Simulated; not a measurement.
Crystal: CrSBr.

```
Br Cr S
1.0
     3.54046    0.00000    0.00000
     0.00000    4.75547    0.00000
     0.00000    0.00000    8.39404
Br Cr S
2 2 2
Direct
  0.50000 0.50000 0.33404
  0.00000 0.00000 0.66596
  0.00000 0.50000 0.12126
  0.50000 0.00000 0.87874
  0.00000 0.00000 0.07050
  0.50000 0.50000 0.92950
```

The cell is a database's computed one.

Base run:

```yaml
Program: an electronic-structure code
Functional: PBEsol
Potentials_or_basis: built-in PAW
Cutoff: 420 eV
Density_cutoff: 1680 eV
k_mesh: 8 × 6 × 3
Occupations: fermi-dirac, width 0.05 eV
Spin: collinear spin, ferromagnetic start
Starting_moments: "[0.0, 0.0, 3.0, 3.0, 0.0, 0.0] μB"
Hubbard_terms: Cr d U = 6 eV
```

Its results: band gap on the k mesh 0.22 eV, indirect (least direct gap 0.35 eV); pressure 2.2 GPa; net moment 6.00 μB per cell; site moments Br -0.13; Cr +3.15; S -0.34 μB; largest force 0.264 eV/Å.

The run is repeated on the same cell with these changes: hubbard terms from Cr d U = 6 eV to Cr d U = 4 eV. What comes out?

Band gap on the k mesh 0.46 eV, indirect (least direct gap 0.55 eV); pressure 0.3 GPa; net moment 6.00 μB per cell; site moments Br -0.08; Cr +2.98; S -0.25 μB; largest force 0.151 eV/Å.

Caveats: the magnetic or orbital state may not be the lowest; odd divisions of the mesh miss points on the zone boundary, where band edges often lie, so the gap on the mesh can be too wide; only a ferromagnetic start was run, and an antiferromagnetic order may lie lower in energy; the PAW data sets come from PBE, with cores solved anew for the run's functional, which leaves a small shift of forces and pressure; the density of states is complete only up to the lowest level of the last band computed.

A k mesh can miss the band edges.

Not every run made on this cell is shown here.

Of two timed runs behind this (inputs of 6 atoms), the shorter needed 52 s of wall time and the longer 53 s, on 2 threads of Arm Neoverse V2. Launch command: `dft run input.yaml --threads 2 --pin off --max-ram 5632MiB --backend cpu --events-out ev --progress --plain --runs-dir out`. The hosts were shared with other jobs. The program was a development build.
